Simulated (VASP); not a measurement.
CsAuBr3:

```
CELL_PARAMETERS angstrom
-3.87960 3.87960 5.65395
3.87960 -3.87960 5.65395
3.87960 3.87960 -5.65395
ATOMIC_POSITIONS crystal
Au 0.50000 0.50000 0.00000
Au 0.00000 0.00000 0.00000
Cs 0.25000 0.75000 0.50000
Cs 0.75000 0.25000 0.50000
Br 0.28780 0.28780 0.00000
Br 0.71220 0.71220 0.00000
Br 0.77800 0.22200 0.00000
Br 0.77800 0.77800 0.55600
Br 0.22200 0.77800 0.00000
Br 0.22200 0.22200 0.44400
```

| Item | Value |
| --- | --- |
| Program | VASP 6.6.1 |
| Task | relaxation of cell and atoms |
| Functional | BLYP |
| Dispersion | D4 |
| Potentials or basis | VASP PAW PBE potentials, release 64 (Au, Cs_sv, Br) |
| Cutoff | 600 eV |
| k mesh | 4 × 4 × 4 |
| Occupations | fermi-dirac, width 0.05 eV |
| Spin | no spin polarisation |

At the start: pressure 3.0 GPa; volume 34.04 Å³/atom.

Q: How do energy, volume and symmetry change on relaxing?

A: Over 18 steps the energy falls by 32.3 meV/atom and the volume is 35.82 Å³/atom (+5.2 %); space group I4/mmm (No. 139, to 0.05 Å).

Step by step:
| step | energy change (eV) | largest force (eV/Å) | pressure (GPa) | volume (Å³) |
| --- | --- | --- | --- | --- |
| 1 | 0.0000 | 1.0335 | 3.04 | 340.40 |
| 2 | -0.2851 | 0.1929 | -0.86 | 373.20 |
| 3 | -0.3127 | 0.1086 | -0.11 | 364.90 |
| 4 | -0.3125 | 0.1229 | -0.06 | 364.40 |
| 5 | -0.3153 | 0.1045 | -0.04 | 363.35 |
| 6 | -0.3207 | 0.0761 | 0.04 | 360.21 |
| 7 | -0.3173 | 0.1579 | 0.25 | 353.98 |
| 8 | -0.3217 | 0.1015 | 0.10 | 358.16 |
| 9 | -0.3227 | 0.0371 | -0.08 | 359.09 |
| 10 | -0.3230 | 0.0094 | -0.02 | 358.77 |
| 11 | -0.3230 | 0.0070 | -0.02 | 358.79 |
| 12 | -0.3229 | 0.0151 | -0.06 | 358.94 |
| 13 | -0.3230 | 0.0057 | -0.02 | 358.80 |
| 14 | -0.3231 | 0.0024 | -0.01 | 358.43 |
| 15 | -0.3231 | 0.0029 | -0.01 | 358.40 |
| 16 | -0.3231 | 0.0039 | -0.01 | 358.34 |
| 17 | -0.3231 | 0.0077 | 0.01 | 358.11 |
| 18 | -0.3231 | 0.0029 | 0.00 | 358.23 |

Final structure:
```
Au Cs Br
1.0
    -3.93908    3.93908    5.77185
     3.93908   -3.93908    5.77185
     3.93908    3.93908   -5.77185
Au Cs Br
2 2 6
Direct
  0.50000 0.50000 0.00000
  0.00000 0.00000 0.00000
  0.25000 0.75000 0.50000
  0.75000 0.25000 0.50000
  0.28399 0.28399 0.00000
  0.71601 0.71601 0.00000
  0.77149 0.22851 0.00000
  0.77149 0.77149 0.54297
  0.22851 0.77149 0.00000
  0.22851 0.22851 0.45703
```

Caveat: the PAW data sets were made with another functional, which shifts forces and pressure a little.

The BLYP+D4 cell relaxation behind this (10 atoms in its input) took 35 min (wall time) on one MPI rank of Intel Xeon 6975P-C (Granite Rapids). Launch command: `mpirun -np 1 vasp_std > vasp.out`. The host was shared with other jobs.
